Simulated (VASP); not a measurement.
Input of a VASP 6.6.1 run:

File INCAR:

```
  ALGO = Fast
  EDIFF = 1E-6
  ENCUT = 520
  GGA = PS
  ISIF = 2
  ISMEAR = 0
  LASPH = T
  LCHARG = F
  LREAL = F
  LWAVE = F
  NBANDS = 21
  NELM = 100
  PREC = Accurate
  SIGMA = 0.1
```

File KPOINTS:

```
k-points
0
Gamma
  14 14 10
```

The input POSCAR:

```
TiH
1.0
    2.1650783365      2.1650783365      0.0000000000
   -2.1650783365      2.1650783365      0.0000000000
    0.0000000000      0.0000000000      4.3301566730
Ti H
2 2
Direct
    0.0000000000      0.0000000000      0.0000000000
    0.5000000000      0.5000000000      0.5000000000
    0.5000000000      0.5000000000      0.0000000000
    0.0000000000      0.0000000000      0.5000000000
```

Potentials or basis: VASP PAW PBE potentials, release 64 (Ti_sv, H).

Run with:

```sh
$ cat potpaw_PBE.64/Ti_sv/POTCAR potpaw_PBE.64/H/POTCAR > POTCAR
$ mpirun -np 1 vasp_std > vasp.out
```

**Question.** Estimate the pressure.

**Answer.** -15.5 GPa.

**Question.** Estimate the band gap on the k mesh.

**Answer.** None (metal or under the smearing width).

Caveat: so large a pressure means that the cell lies far from this level's equilibrium, or that cutoff or potentials fall short; the potentials were made for another functional, which shifts forces and pressure; the run breaks the cell's symmetry a little.

The PBEsol single point behind this (4 atoms in its input) took 3.8 min of wall time on one MPI rank of AMD EPYC 9R14 (Zen 4). The host was shared with other jobs.
